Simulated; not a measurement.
# Sb6O: reference runs

How does Sb6O come out in PBE? The cell is run as given.

All numbers are computed with an electronic-structure code; they aren't measurements. Logs are shortened: lines on timing, memory, paths and dates and some standing lists are left out, and cuts for length are marked.

### Step 1. The cell of the first run

The cell holds a slab with vacuum, 14 atoms: a = 6.320 Å, b = 6.320 Å, c = 25.555 Å, α = 90.00°, β = 90.00°, γ = 90.00°.

### Step 2. Single point, PBE

Contents of input.yaml:

```yaml
crystal:
  lattice:
    - [6.32, 0.0, 0.0]
    - [0.0, 6.32, 0.0]
    - [0.0, 0.0, 25.5549]
  atoms:
    - { symbol: Sb, position: [0.0, 0.0, 0.3130515087] }
    - { symbol: Sb, position: [0.0, 0.5, 0.3130515087] }
    - { symbol: Sb, position: [0.5, 0.0, 0.3130515087] }
    - { symbol: Sb, position: [0.5, 0.5, 0.3130515087] }
    - { symbol: Sb, position: [0.0, 0.0, 0.4367068547] }
    - { symbol: Sb, position: [0.0, 0.5, 0.4367068547] }
    - { symbol: Sb, position: [0.5, 0.0, 0.4367068547] }
    - { symbol: Sb, position: [0.5, 0.5, 0.4367068547] }
    - { symbol: Sb, position: [0.0, 0.0, 0.5603622006] }
    - { symbol: Sb, position: [0.0, 0.5, 0.5603622006] }
    - { symbol: Sb, position: [0.5, 0.0, 0.5603622006] }
    - { symbol: Sb, position: [0.5, 0.5, 0.5603622006] }
    - { symbol: O, position: [0.25, 0.75, 0.6362771915] }
    - { symbol: O, position: [0.25, 0.75, 0.684600605] }
hamiltonian:
  xc: pbe
  pseudopotentials: { kind: paw }
kpoints:
  mp_grid: { grid: [4, 4, 1] }
scf:
  occupations: { method: fermi_dirac, width: 0.05 }
output:
  forces: true
  eigenvalues: true
efield:
  axis: 3
  dipole_correction: true
  ramp_width: 0.04
```

Potentials or basis: built-in PAW.

The run is started by

```sh
> dft run input.yaml --threads 4 --pin off --max-ram 11264MiB --backend cpu --events-out ev --progress --plain --runs-dir out
```

Log:

```text
Warning: RAYON_NUM_THREADS=4 ignored (pool sized by the plan → 4); use --threads N
Engine: dft, aarch64-unknown-linux-gnu
Pseudopotentials: kind: paw
[... 77 lines left out ...]
  max |Σ_I F_I| component: 1.86e-5 eV/Å
--- Band table (eV; the first three rows and the last of 6) ---
  k-point 0: bands = ["-28.7153", "-28.6746", "-28.6746", "-28.6675", "-28.6630", "-28.6528", "-28.6304", "-28.6286", "-28.6252", "-28.6252", "-28.6200", "-28.6200", "-28.6089", "-28.6089", "-28.6079", "-28.5918", "-28.5881", "-28.5881", "-28.5855", "-28.5842", "-28.5841", "-28.5765", "-28.5758", "-28.5758", "-28.5729", "-28.5715", "-28.5712", "-28.5639", "-28.5639", "-28.5577", "-28.5577", "-28.5410", "-28.5327", "-28.5327", "-28.5322", "-28.5203", "-28.5203", "-28.5203", "-28.5147", "-28.5125", "-28.5050", "-28.4955", "-28.4955", "-28.4877", "-28.4803", "-28.4775", "-28.4749", "-28.4749", "-28.4707", "-28.4707", "-28.4617", "-28.4389", "-28.4389", "-28.4375", "-28.4346", "-28.4343", "-28.4137", "-28.4056", "-28.4056", "-28.3740", "-25.5072", "-13.8763", "-11.2209", "-10.4446", "-9.6296", "-9.0032", "-9.0032", "-8.2340", "-8.2340", "-7.3701", "-7.3701", "-7.0156", "-6.6493", "-6.2604", "-6.2604", "-5.8005", "-4.8133", "-4.4786", "-4.4381", "-3.7983", "-3.7952", "-3.6075", "-3.1169", "-2.9932", "-2.5827", "-2.5827", "-1.9440", "-1.9440", "-1.8210", "-1.8210", "-1.4556", "-1.3238", "-1.3238", "0.0480", "0.0754", "0.0754", "0.8615", "0.8615", "1.2646", "2.4824", "3.1422", "3.4193", "3.4193", "3.5790", "3.6800", "3.8520", "3.8520", "3.9678", "4.3627", "4.5375", "4.5375", "4.9054", "5.0413", "5.1660", "5.1660", "5.2749"]
  k-point 1: bands = ["-28.7022", "-28.6764", "-28.6586", "-28.6574", "-28.6519", "-28.6463", "-28.6289", "-28.6261", "-28.6240", "-28.6231", "-28.6193", "-28.6154", "-28.6037", "-28.6022", "-28.6019", "-28.5976", "-28.5942", "-28.5908", "-28.5875", "-28.5852", "-28.5815", "-28.5790", "-28.5782", "-28.5765", "-28.5705", "-28.5687", "-28.5659", "-28.5629", "-28.5628", "-28.5589", "-28.5526", "-28.5451", "-28.5385", "-28.5354", "-28.5315", "-28.5286", "-28.5263", "-28.5243", "-28.5110", "-28.5106", "-28.5083", "-28.5047", "-28.4919", "-28.4812", "-28.4786", "-28.4775", "-28.4752", "-28.4751", "-28.4727", "-28.4693", "-28.4654", "-28.4447", "-28.4422", "-28.4399", "-28.4384", "-28.4358", "-28.4222", "-28.4208", "-28.4046", "-28.3872", "-25.5072", "-13.8742", "-11.0108", "-10.2376", "-9.5391", "-9.4202", "-8.7885", "-8.7762", "-8.0199", "-7.9350", "-7.2536", "-7.1557", "-6.9406", "-6.4983", "-6.3126", "-6.1734", "-5.4641", "-4.2570", "-3.5937", "-3.5033", "-3.4037", "-2.9777", "-2.8875", "-2.6928", "-2.3078", "-2.2142", "-2.0069", "-1.6748", "-1.6289", "-1.4934", "-1.2508", "-0.9022", "-0.2827", "-0.1881", "-0.1170", "0.2188", "0.5450", "0.9749", "1.4847", "1.7859", "2.1198", "2.5089", "2.9321", "3.2252", "3.5924", "3.7745", "3.8396", "3.9795", "4.0549", "4.4794", "4.5307", "4.5874", "4.7330", "4.7393", "4.9586", "5.2089"]
  k-point 2: bands = ["-28.6836", "-28.6835", "-28.6397", "-28.6395", "-28.6310", "-28.6309", "-28.6274", "-28.6274", "-28.6211", "-28.6210", "-28.6180", "-28.6177", "-28.6088", "-28.6086", "-28.6051", "-28.6050", "-28.5910", "-28.5909", "-28.5882", "-28.5877", "-28.5865", "-28.5865", "-28.5709", "-28.5708", "-28.5632", "-28.5631", "-28.5576", "-28.5573", "-28.5527", "-28.5525", "-28.5498", "-28.5496", "-28.5451", "-28.5447", "-28.5390", "-28.5385", "-28.5368", "-28.5368", "-28.5262", "-28.5262", "-28.4928", "-28.4928", "-28.4917", "-28.4917", "-28.4770", "-28.4769", "-28.4589", "-28.4589", "-28.4572", "-28.4572", "-28.4566", "-28.4563", "-28.4555", "-28.4553", "-28.4523", "-28.4523", "-28.4372", "-28.4372", "-28.4007", "-28.4007", "-25.5072", "-13.8721", "-10.4134", "-10.3949", "-9.6502", "-9.6247", "-8.8148", "-8.8107", "-8.1693", "-8.1587", "-7.4350", "-7.3547", "-6.9031", "-6.6305", "-6.4616", "-6.3451", "-6.0510", "-3.7159", "-3.6874", "-3.0435", "-3.0285", "-3.0006", "-2.8624", "-2.3782", "-2.3029", "-1.1416", "-1.1125", "-1.0950", "-1.0797", "-0.8231", "-0.6477", "-0.4538", "-0.3351", "0.1277", "0.2126", "0.3837", "0.6184", "0.8265", "0.9373", "1.3325", "1.4628", "1.6277", "1.6980", "2.0746", "2.1399", "2.3755", "2.4444", "4.1482", "4.2873", "4.4354", "4.4818", "4.6035", "4.6233", "5.2457", "5.2563", "5.2807"]
  k-point 5: bands = ["-28.6268", "-28.6267", "-28.6265", "-28.6265", "-28.6158", "-28.6157", "-28.6157", "-28.6156", "-28.6110", "-28.6110", "-28.6109", "-28.6108", "-28.6080", "-28.6079", "-28.6073", "-28.6073", "-28.6067", "-28.6067", "-28.6061", "-28.6059", "-28.5726", "-28.5726", "-28.5726", "-28.5723", "-28.5705", "-28.5699", "-28.5696", "-28.5696", "-28.5531", "-28.5526", "-28.5513", "-28.5513", "-28.5455", "-28.5455", "-28.5451", "-28.5450", "-28.5402", "-28.5402", "-28.5392", "-28.5389", "-28.4771", "-28.4770", "-28.4770", "-28.4770", "-28.4732", "-28.4732", "-28.4729", "-28.4729", "-28.4589", "-28.4589", "-28.4582", "-28.4582", "-28.4560", "-28.4560", "-28.4554", "-28.4554", "-28.4498", "-28.4498", "-28.4495", "-28.4495", "-25.5071", "-13.8690", "-9.5869", "-9.5854", "-9.5854", "-9.5712", "-8.8266", "-8.8266", "-8.8266", "-8.8095", "-8.0267", "-7.9872", "-7.9872", "-7.9646", "-6.7121", "-6.2896", "-6.2896", "-2.2554", "-2.2369", "-2.2369", "-2.1244", "-0.5856", "-0.5856", "-0.5108", "-0.5006", "-0.3086", "-0.3086", "-0.2476", "-0.1449", "-0.1449", "-0.1239", "0.1070", "0.1444", "0.1444", "0.1568", "0.1637", "0.1895", "0.5593", "0.5593", "0.6253", "0.6603", "0.6603", "0.7410", "0.8062", "0.8123", "1.0882", "1.0882", "1.4547", "1.4649", "1.4649", "1.5935", "2.8089", "2.9238", "2.9238", "3.0791", "6.1085"]
```

Run time: 17 s. Hardware: 4 threads of Arm Neoverse V1, shared host; peak memory 2.3 GiB.

What came out:

```yaml
Free_energy: -78941.1200 eV
Largest_force: 1.409 eV/Å
Band_gap_on_the_k_mesh: none (metal or under the smearing width)
Work_function_of_the_upper_face: 5.48 eV
Work_function_of_the_lower_face: 4.38 eV
Dipole_across_the_slab: -0.243 e·Å
```

Forces in eV/Å, atoms in the order of the input:
```
Sb  -0.014  0.014  0.450
Sb  -0.014 -0.014  0.450
Sb   0.014  0.014  0.450
Sb   0.014 -0.014  0.450
Sb  -0.036  0.036 -0.084
Sb  -0.036 -0.036 -0.084
Sb   0.036  0.036 -0.084
Sb   0.036 -0.036 -0.084
Sb   0.144 -0.144 -0.344
Sb   0.144  0.144 -0.344
Sb  -0.144 -0.144 -0.344
Sb  -0.144  0.144 -0.344
O    0.000  0.000 -1.409
O    0.000  0.000  1.323
```

Spin-orbit coupling is left out, which matters for the levels of Sb.
